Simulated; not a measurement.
## Levels of theory for GaHCl2 (C2/c)

All numbers come from a PAW code. No magnetic order and no zero-point or thermal motion.

The cell is a 16-atom cell of GaHCl2 (C2/c) from a materials database; cell and atoms were relaxed with r2SCAN+rVV10. The symmetry is C2/c (No. 15, monoclinic); a = 6.145 Å, b = 11.774 Å, c = 9.645 Å, β = 94.3° in the conventional setting, 21.75 Å³ an atom. Ga is surrounded by 1 H at 1.52 Å and 3 Cl at 2.17–2.34 Å; H is surrounded by 1 Ga at 1.52 Å; Cl is surrounded by 1 Ga at 2.17 Å; Cl is surrounded by 2 Ga at 2.32–2.34 Å.

```cif
data_structure
_symmetry_space_group_name_H-M 'C2/c'
_symmetry_Int_Tables_number 15
_cell_length_a 6.1447
_cell_length_b 11.7740
_cell_length_c 9.6453
_cell_angle_alpha 90.000
_cell_angle_beta 94.292
_cell_angle_gamma 90.000
_cell_volume 695.86
loop_
_atom_site_label
_atom_site_type_symbol
_atom_site_symmetry_multiplicity
_atom_site_Wyckoff_symbol
_atom_site_fract_x
_atom_site_fract_y
_atom_site_fract_z
_atom_site_occupancy
Ga1 Ga 8 f 0.19930 0.12951 0.07927 1
H1 H 8 f 0.37895 0.05466 0.14584 1
Cl1 Cl 8 f 0.84848 0.10965 0.07856 1
Cl2 Cl 8 f 0.25851 0.18031 0.85274 1
```

Band edges at fixed r2SCAN+rVV10 geometry:

| level | k mesh | gap (eV) | kind | edges | least direct gap (eV) |
| --- | --- | --- | --- | --- | --- |
| PBE+SOC | 6×6×4 | 4.74 | indirect | (0.188, 0.188, 0.438) → (0.234, 0.240, -0.073) | 4.83 |
| r2SCAN | 6×6×4 | 5.30 | indirect | (0.188, 0.188, 0.438) → (0.234, 0.240, -0.073) | 5.39 |
| HSE06 | 4×4×2 | 6.20 | indirect | (0.188, 0.188, 0.438) → (0.234, 0.240, -0.073) | 6.27 |
| PBE0 | 4×4×2 | 6.94 | indirect | (0.188, 0.188, 0.438) → (0.234, 0.240, -0.073) | 7.02 |

Wave cutoffs: 420 eV, 500 eV (r2SCAN).
Points off the special ones are mesh points or PBE's searched band edges, reused at the other levels. PBE's own run along the path (4.76 eV) came before the search for the edges and missed one, so it isn't listed.

The HSE06 gap is indirect, 6.20 eV (k = (0.188, 0.188, 0.438) to k = (0.234, 0.240, -0.073)), below the direct gap of 6.27 eV at L₂.

Among these functionals the gap stays indirect.

r2SCAN (ground state on 4×4×2): ε∞: a tensor with principal values 2.75, 2.92, 2.93. Born charges, averaged over directions: Ga +2.29, H -0.36, Cl -0.98 to -0.95 e. The program notes that the ground state's band table doesn't vouch for all the bands that the response reads.

Only the levels marked +SOC include spin-orbit coupling.

Coordinates of k points refer to the reciprocal vectors of the primitive cell of the runs.

The meshes of the hybrids are coarse, so their gaps aren't converged to the digits shown.

Run times: 8 timed runs behind this (inputs of 16 atoms) took 8.3 s to 2.2 min of wall time each (median 58 s), on one NVIDIA H100 GPU, with 2 threads of AMD EPYC 7R13 (Zen 3). Of these: PBE band structure, 8.3 s; r2SCAN single point, 8.9 s; r2SCAN+rVV10 relaxation, 30 s; HSE06 single point, 2 min; PBE0 single point, 2.2 min. This isn't a like-for-like benchmark. The hosts were shared, so the times are rough. The program was a development build.
